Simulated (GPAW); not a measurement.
Runs of GPAW 26.7.0 on PtS2. It takes space group P-3m1 (No. 164, trigonal). The conventional cell has a = 3.543 Å, b = 3.543 Å, c = 5.039 Å, α = 90.00°, β = 90.00°, γ = 120.00°. Pt (site symmetry -3m) has 6 S at 2.34 Å as nearest neighbours. S (site symmetry 3m) is surrounded by 3 Pt at 2.34 Å. 

| task | level | potentials or basis | U | cell | k mesh | cutoff (eV) | smearing | band path | band points | response ecut | eta | response k mesh | gap on the mesh (eV) | pressure (GPa) | largest force (eV/Å) |
| --- | --- | --- | --- | --- | --- | --- | --- | --- | --- | --- | --- | --- | --- | --- | --- |
| band structure | PBEsol | PAW data sets generated in the run's folder for this functional, pw | - | as given | 9 × 9 × 5 | 600 | fermi-dirac 0.05 eV | GMKGALHA,LM,KH | 100 | - | - | - | 0.93 | 6.4 | 0.97 |
| optical spectrum | PBE+U | GPAW PAW data sets (gpaw-data 1.2.1), pw | Pt d U = 2.0 eV | as given | 7 × 7 × 4 | 400 | fermi-dirac 0.001 eV | - | - | 50 eV | 0.1 eV | 14 × 14 × 8 | (a) | - | - |
| relaxation of cell and atoms | LDA | the program's PAW data sets (release 1.2.1) made for this functional, pw | - | relaxed | 9 × 9 × 5 | 600 | fermi-dirac 0.05 eV | - | - | - | - | - | (b) | 0.1 | 0.03 |
| optical spectrum | PBE | GPAW PAW data sets (gpaw-data 1.2.1), pw | - | as given | 7 × 7 × 4 | 400 | fermi-dirac 0.001 eV | - | - | 50 eV | 0.1 eV | 14 × 14 × 8 | 0.81 | - | - |

Alike in all rows: no spin polarisation.

Task: Estimate the missing entries.

Result: (a) 0.77; (b) none.

Caveats: spin-orbit coupling is left out, which moves the levels of the heavy elements (some runs); with so narrow a direct gap the onset needs a denser k mesh (some runs); the long-wavelength limit can be off by several per cent where d states take part (some runs); independent-particle spectra lack excitons (some runs); response on these states lacks terms of the Hamiltonian (some runs); the real-space grid changes only in steps as the cell moves (some runs).

A k mesh can miss the band edges, and the runs leave out spin-orbit coupling on Pt.

Run times: 4 timed runs behind this (inputs of 3 atoms) took 1.7 to 15 min of wall time each, on one thread of Arm Neoverse V2. Among them: PBEsol band structure, 1.7 min; LDA cell relaxation, 15 min. This isn't a like-for-like benchmark. The hosts were shared, so the times are rough.
